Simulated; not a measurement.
## BiO: the effect of functional

Crystal: BiO.

```xyz
2
Lattice="1.9729 1.1390 3.0801 -1.9729 1.1390 3.0801 0.0000 -2.2781 3.0801" Properties=species:S:1:pos:R:3 pbc="T T T"
Bi    0.0000    0.0000    0.0672
O     0.0000    0.0000    2.4739
```

The cell comes from a database or a generator and needn't be the stable form of this composition.

The cell isn't the ideal one: volume scaled by 0.96.

Alike in all runs:

| Quantity | Value |
| --- | --- |
| Program | unnamed code |
| Task | single point |
| Potentials or basis | built-in PAW |
| k mesh | 8 × 8 × 8 |
| Occupations | fermi-dirac, width 0.05 eV |
| Spin | no spin polarisation |

Problem. One run gave: pressure -1.9 GPa; largest force 0.03 eV/Å. Which functional did it use?
A. PBEsol
B. r2SCAN
C. LDA

Solution. C.

```tsv
functional	cutoff	pressure (GPa)	largest force (eV/Å)
LDA	420 eV (not typed: the program's choice for these potentials)	-1.9	0.03
PBEsol	420 eV (not typed: the program's choice for these potentials)	0.4	0.02
r2SCAN	500 eV (not typed: the program's choice for these potentials)	1.5	0.04
```

Caveats: an odd number of electrons without spin polarisation forces a metal; a magnetic or distorted state may lie lower; the PAW data sets come from PBE, with cores solved anew for the run's functional, which leaves a small shift of forces and pressure.

Runs at the PBE level aren't shown here.

Wall times with 2 atoms in the input: PBEsol single point, 3.8 s; LDA single point, 5.1 s; r2SCAN single point, 7.9 s. They ran on 2 threads of Intel Xeon at 2.5 GHz (Skylake/Cascade Lake). Launch command: `dft run input.yaml --threads 2 --pin off --max-ram 5632MiB --backend cpu --events-out ev --progress --plain --runs-dir out`. This isn't a like-for-like benchmark. The hosts were shared with other jobs. The program was a development build.
